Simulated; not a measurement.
What a change of settings does to a run on MgAu

Structure from Materials Project entry mp-437 (possibly hypothetical), not relaxed further. The listed cell was then made from it by scaling, straining or moving an atom.

First run: DFT, PBE, all-electron LAPW, scalar-relativistic.

Command: `dft run input.yaml --threads 1 --pin off --max-ram 2048MiB --backend cpu --events-out ev --progress --plain --runs-dir out` The run took 32 s on 1 thread of Arm Neoverse V1 (shared host), peak memory 0.48 GiB.

```yaml
crystal:
  lattice:
    - [3.2515682875, 0.0, 0.0]
    - [0.0, 3.2515682875, 0.0]
    - [0.0, 0.0, 3.2515682875]
  atoms:
    - { symbol: Mg, position: [0.5, 0.5, 0.5] }
    - { symbol: Au, position: [0.0, 0.0, 0.0] }
kpoints:
  mp_grid: { grid: [12, 12, 12] }
scf:
  occupations: { method: fermi_dirac, width: 0.08 }
hamiltonian:
  xc: pbe
  pseudopotentials: { kind: all_electron, lapw: { basis_error: 0.00025 } }
output:
  forces: true
  stress: true
  eigenvalues: true
```

Result: converged; pressure 4.58 GPa; 10 SCF iterations.

No spin–orbit coupling, which matters for the heavy atoms here.

A second run of a changed input logged this at its end:

```
Error: inconsistent input (scf.n_extra_bands, scf.occupations.method): n_bands = 27 leaves no empty band above the 27 bands per channel that the deck's 53 electrons occupy, and the occupations search for the Fermi level (a smearing at a finite width, or tetrahedra): a level found among occupied bands alone can fill a metal as an insulator; raise scf.n_extra_bands until at least 28 bands are solved (omitted, it auto-derives to 33) (see scf.n_extra_bands in the input reference)
```

Q: What was wrong with the input?

A: Too few bands, by this change (others could give a like log):
```diff
@@ -10,5 +10,7 @@
   mp_grid: { grid: [12, 12, 12] }
 scf:
-  occupations: { method: fermi_dirac, width: 0.08 }
+  occupations: { method: fermi_dirac, width: 0.3 }
+  n_extra_bands: 0
+  max_iter: 60
 hamiltonian:
   xc: pbe
```
